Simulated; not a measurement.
Will it converge? Mn₃O₄

System: Mn₃O₄, the coordinates of a database entry, unrelaxed (space group I4_1/amd); the cell holds 14 atoms. Forces or pressure are large there, so the entry is far from the computed equilibrium and may be faulty or of a sample under other conditions, or the chosen U doesn't suit it. Source: COD entry 1514240; it may be a high-temperature, high-pressure or metastable form.

```
CELL_PARAMETERS angstrom
-2.88000 2.88000 4.73000
2.88000 -2.88000 4.73000
2.88000 2.88000 -4.73000
ATOMIC_POSITIONS crystal
Mn 0.00000 0.00000 0.00000
Mn 0.75000 0.25000 0.50000
Mn 0.87500 0.62500 0.25000
Mn 0.37500 0.62500 0.25000
Mn 0.37500 0.62500 0.75000
Mn 0.37500 0.12500 0.75000
O 0.59800 0.38400 0.21400
O 0.13400 0.42000 0.28600
O 0.17000 0.38400 0.78600
O 0.13400 0.84800 0.71400
O 0.15200 0.86600 0.28600
O 0.61600 0.40200 0.78600
O 0.58000 0.86600 0.71400
O 0.61600 0.83000 0.21400
```

Numbers behind element symbols give the atom's place in this list.

All numbers below come from a development build ahead of 0.2.0, DFT, r2SCAN+U, PAW, plane waves, scalar-relativistic.

```
Hubbard term (Dudarev form) : U − J = 3.1 eV on Mn d, on Löwdin-orthonormalised all-electron atomic orbitals
Plane-wave cutoff           : 500 eV
k-point mesh                : 3×3×4 (Γ-centred)
Occupations                 : Fermi–Dirac smearing, 0.02 eV
Valence electrons           : 138
Spin                        : collinear, starting moments Mn1 4.50, Mn2 4.50, Mn3 4.50, Mn4 4.50, Mn5 4.50, Mn6 4.50 μB
```

Moments by site are taken inside atomic spheres; the rest lies between them.

The starting density is a sum of atomic densities. β is the mixing step of the charge; the magnetisation has a step of its own, which the program sets unless it is named.

A static U favours moments and orbital order; the result depends on U and need not be the measured state. Only one magnetic start was run, with no search, so the state need not be the lowest.

The mesh has less symmetry than the lattice, which lowers the symmetry of the run.

Default run: converged in 15 iterations, ferromagnetic, site moments Mn1 4.14, Mn2 4.14, Mn3 3.38, Mn4 3.38, Mn5 3.38, Mn6 3.38 μB, total 26.00 μB per cell, a gap of 1.25 eV on the k-mesh. The search for lower states is off, and runs that name a mixer don't switch to direct minimisation.

**Question.** Outcome with Broyden, β 0.7, preconditioner Kerker scaled by the density of states (limit 70 iterations)?

**Answer.** Converged in 14 iterations: the same free energy.

**Question.** Outcome with 2 bands beyond the filled ones (limit 70 iterations)?

**Answer.** Input refused. inconsistent input (scf.n_extra_bands): n_bands = 71 cannot host the net starting moment |Σ_I m_I| = 27.0000 μB: with N_el = 138 the majority spin channel must hold (N_el + |M|)/2 = 82.5000 electrons at no more than one per band — at least 83 bands (71 bands cap the reachable moment at 2·n_bands − N_el = 4.0000 μB) [...]

**Question.** Change to Broyden, β 0.4, magnetisation mixing 0.4 (limit 70 iterations). Does it converge, and to what?

**Answer.** Converged in 13 iterations: the same free energy.

**Question.** What happens with density-residual threshold 1e-11 eV?

**Answer.** Converged in 22 iterations: the same free energy.

**Question.** Rank these settings by the iterations they needed, fewest first.
A. Broyden, β 0.4, magnetisation mixing 1.6
B. Broyden, β 0.7, preconditioner Kerker scaled by the density of states
C. Broyden, β 0.4, magnetisation mixing 0.4

**Answer.** C (13), B (14), A (15).

Launched as:
```sh
dft run input.yaml --threads 2 --pin off --max-ram 5120MiB --backend cpu --events-out ev --progress --plain --runs-dir out
```

Machine: 2 threads of Arm Neoverse V2, on a shared host.

**Question.** About how long does the default run take there, and how much memory does it need?

**Answer.** 60 s, 1.3 GiB (15 iterations, 14 k-points after symmetry).
